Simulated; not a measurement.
O interstitial in GaP

All numbers below come from an electronic-structure code, DFT PBE, scalar-relativistic, plane waves, PAW. (420 eV cutoff, 2×2×2 k-mesh, shifted by half a step, Gaussian smearing of 0.01 eV, collinear spin in charge -1 alone)

Host crystal, relaxed:

```
CELL_PARAMETERS angstrom
3.88110 0.00000 0.00000
-1.94055 3.36113 0.00000
0.00000 0.00000 6.39383
ATOMIC_POSITIONS crystal
Ga 0.66667 0.33333 0.49995
Ga 0.33333 0.66667 0.99995
P 0.66667 0.33333 0.87405
P 0.33333 0.66667 0.37405
```

Supercell of 36 atoms, rows in host cell vectors: -1 -2 1; 2 1 1; -1 1 1. Atoms relax at the host's cell from a start displaced at random by 0.06 Å near the defect, so other minima may exist. The cell is small, so energies carry finite-size errors of tenths of an eV. The host's Kohn–Sham gap is 1.29 eV.

Starting moments were lost in some runs.

Defect: O interstitial, charge -1.

Command:

```bash
dft run input.yaml --threads 4 --pin off --max-ram 10240MiB --backend cpu --events-out ev --progress --plain --runs-dir out
```

The input:

```yaml
crystal:
  lattice:
    - [0.0, -6.7222579915, 6.3938254092]
    - [5.8216461915, 3.3611289958, 6.3938254092]
    - [-5.8216461915, 3.3611289958, 6.3938254092]
  atoms:
    - { symbol: Ga, position: [0.7293538688, 0.3886580479, 0.3958043109] }
    - { symbol: Ga, position: [0.3945517562, 0.3815707805, 0.7234315637] }
    - { symbol: Ga, position: [0.7286443525, 0.7113194027, 0.0518382225] }
    - { symbol: Ga, position: [0.0779854023, 0.4000750898, 0.0605090823] }
    - { symbol: Ga, position: [0.3953074062, 0.7174547882, 0.3867741672] }
    - { symbol: Ga, position: [0.7238516918, 0.045931667, 0.7085335436] }
    - { symbol: Ga, position: [0.0594572402, 0.7166158483, 0.7234560264] }
    - { symbol: Ga, position: [0.3892578351, 0.0507497492, 0.0518802311] }
    - { symbol: Ga, position: [0.0666264525, 0.0514702413, 0.3959236508] }
    - { symbol: Ga, position: [0.7860719615, 0.4345446549, 0.780185293] }
    - { symbol: Ga, position: [0.458304497, 0.4402157938, 0.1092939936] }
    - { symbol: Ga, position: [0.7834401138, 0.7716944405, 0.4424463557] }
    - { symbol: Ga, position: [0.1205912304, 0.4426257394, 0.4450470544] }
    - { symbol: Ga, position: [0.4495979554, 0.7716541371, 0.7765927137] }
    - { symbol: Ga, position: [0.7624542268, 0.0833568098, 0.0818343842], spin: 0.1 }
    - { symbol: Ga, position: [0.1216354476, 0.779785641, 0.1089894461], spin: 0.1 }
    - { symbol: Ga, position: [0.449663901, 0.105462974, 0.4424667802] }
    - { symbol: Ga, position: [0.1136866496, 0.1080010714, 0.7793660745], spin: 0.1 }
    - { symbol: P, position: [0.8558997908, 0.5108213217, 0.5176515657] }
    - { symbol: P, position: [0.5217982075, 0.5075751606, 0.8452470527] }
    - { symbol: P, position: [0.8548705299, 0.8293125192, 0.179727546], spin: 0.1 }
    - { symbol: P, position: [0.1990906504, 0.521203402, 0.1827736118] }
    - { symbol: P, position: [0.5197094674, 0.8417301797, 0.5122198913] }
    - { symbol: P, position: [0.8494157313, 0.1670888429, 0.8291825208], spin: 0.1 }
    - { symbol: P, position: [0.1875905245, 0.8408381387, 0.8462891087], spin: 0.1 }
    - { symbol: P, position: [0.5100806341, 0.1746945243, 0.1782158278] }
    - { symbol: P, position: [0.1888164736, 0.1779549755, 0.5177431743] }
    - { symbol: P, position: [0.5719243158, 0.2323413183, 0.564264289] }
    - { symbol: P, position: [0.2372833376, 0.233983719, 0.9074300356], spin: 0.1 }
    - { symbol: P, position: [0.5784462656, 0.5627443914, 0.2370535859] }
    - { symbol: P, position: [0.9326410632, 0.2538120286, 0.250340821], spin: 0.1 }
    - { symbol: P, position: [0.2438867562, 0.5659696703, 0.5711647693] }
    - { symbol: P, position: [0.5742331556, 0.8963452836, 0.9002743253] }
    - { symbol: P, position: [0.9121741313, 0.5585024171, 0.9044117932] }
    - { symbol: P, position: [0.2419578696, 0.8998396397, 0.2355060622], spin: 0.1 }
    - { symbol: P, position: [0.9102737082, 0.8940145332, 0.5642697921] }
    - { symbol: O, position: [-0.1207106085, 0.200939112, 0.1251209558], spin: 0.1 }
  host:
    lattice:
      - [3.881097461, 0.0, 0.0]
      - [-1.9405487305, 3.3611289958, 0.0]
      - [0.0, 0.0, 6.3938254092]
    atoms:
      - { symbol: Ga, position: [0.6666666667, 0.3333333333, 0.4999503396] }
      - { symbol: Ga, position: [0.3333333333, 0.6666666667, -4.96604e-05] }
      - { symbol: P, position: [0.6666666667, 0.3333333333, 0.8740496604] }
      - { symbol: P, position: [0.3333333333, 0.6666666667, 0.3740496604] }
total_charge: -1
basis:
  ecutwfc: 420
  xc_grid: 2
kpoints:
  mp_grid: { grid: [2, 2, 2], shift: [0.5, 0.5, 0.5] }
hamiltonian:
  xc: pbe
scf:
  occupations: { method: gaussian, width: 0.01 }
output:
  forces: true
  stress: false
  eigenvalues: true
  populations: true
  charged_corrections:
    defect_position: [0.05952381, 0.05952381, 0.05952381]
    epsilon: [[12.175, 0.0, 0.0], [0.0, 12.175, 0.0], [0.0, 0.0, 12.9624]]
  write_density: true
  write_potential: true
  elf: true
  volumetric_format: npy
magnetization:
  spin_polarized: true
relax:
  adjacent_minimum: "off"
  f_tol: 0.025
  max_steps: 45
```

From the output:

```
Warning: RAYON_NUM_THREADS=4 ignored (pool sized by the plan → 4); use --threads N
Crystal: 37 atoms, lattice volume = 750.660 Å³
Basis set: ecut = 420 eV, 14733 PW (Γ), exchange–correlation on 128×128×128 points (8 copies of the dense FFT grid, shifted against one another)
Bands: 203, of which v1, the nominal top of the filled ones, is band 166 counted from 1 (165 counted from 0)
Symmetry: 1 space group operations
Space group: P1 (ITA 1), of the structure as read, at distance tolerance 9.1e-5 Å
k-points: 4 of 8 (time reversal used)
relax step   1: F+E_penalty+E_count = -82269.36421149 eV  Δ(F+E_penalty+E_count) = +0.000e0 eV  max|allowed force component| = 1.278e0 eV/Å  Δτ_max = 0.0000 Å
relax step   2: F+E_penalty+E_count = -82269.42644293 eV  Δ(F+E_penalty+E_count) = -6.223e-2 eV  max|allowed force component| = 7.163e-1 eV/Å  Δτ_max = 0.0468 Å
relax step   3: F+E_penalty+E_count = -82269.43872124 eV  Δ(F+E_penalty+E_count) = -1.228e-2 eV  max|allowed force component| = 1.747e-1 eV/Å  Δτ_max = 0.0196 Å
relax step   4: F+E_penalty+E_count = -82269.43975481 eV  Δ(F+E_penalty+E_count) = -1.034e-3 eV  max|allowed force component| = 2.268e-2 eV/Å  Δτ_max = 0.0065 Å
relax step   5: F+E_penalty+E_count = -82269.43975491 eV  Δ(F+E_penalty+E_count) = -9.869e-8 eV  max|allowed force component| = 2.258e-2 eV/Å  Δτ_max = 0.0000 Å
SCF converged after 3 iterations
Free energy (F): -82269.439755 eV
E sigma→0 (E₀):  -82269.439755 eV
Fermi energy:    8.448379 eV
```

The relaxation gained 0.08 eV in 5 steps. It took 3.7 min on 4 threads of Intel(R) Xeon(R) Platinum 8375C CPU @ 2.90GHz (Ice Lake), on a shared host, peak memory 3.3 GiB.